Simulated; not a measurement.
Level of theory: DFT PBE, scalar-relativistic, plane waves, PAW. All cells share a 420 eV cutoff and Γ-centred k meshes spaced at most about 0.3 Å⁻¹ (about 0.25 or finer for metals, 2π included). Spin is collinear.

Temperature and zero-point effects are left out.

Two forms of AlFe were relaxed alike.

A. (parallel moments up to 0.7 μB) Space group Pm-3m (No. 221), cubic, a = 2.875 Å. Around Al lie 8 Fe at 2.49 Å and 6 Al at 2.87 Å; Fe is surrounded by 8 Al at 2.49 Å and 6 Fe at 2.87 Å.

B. (parallel moments up to 2.1 μB) Space group Cccm (No. 66), orthorhombic, a = 2.595 Å, b = 8.133 Å, c = 5.119 Å. Al is surrounded by 4 Fe at 2.49 Å, 4 Al at 2.56–2.60 Å and 4 Fe at 3.09 Å; Fe has 4 Al at 2.49 Å, 2 Fe at 2.60 Å, 4 Fe at 2.87 Å and 4 Al at 3.09 Å.

Problem. Which would you expect to be lower, and how large is the difference?

Solution. A is lower, by 0.35 eV/atom. A has the caesium chloride type, space group Pm-3m (No. 221), 11.9 Å³/atom and no gap on its mesh; B has space group Cccm (No. 66), 13.5 Å³/atom and no gap. Counting all near atoms (those within 1.25 times the shortest distance at each site; a plus sign parts nearer from farther groups), A has Al 8+6, Fe 8+6 and B has Al 8+4, Fe 6+8. The denser one is the lower, and pressure would at first widen the difference. Origin: A, reached from a cell as deposited in COD, among other starts; B, invented. Checks on A: no imaginary mode at Γ (other wave vectors untested).

The magnetic state reached may not be the lowest. Cells relaxed within their symmetry can be saddle points. Some candidate types were left out of the draw beforehand, so a known form may be missing.
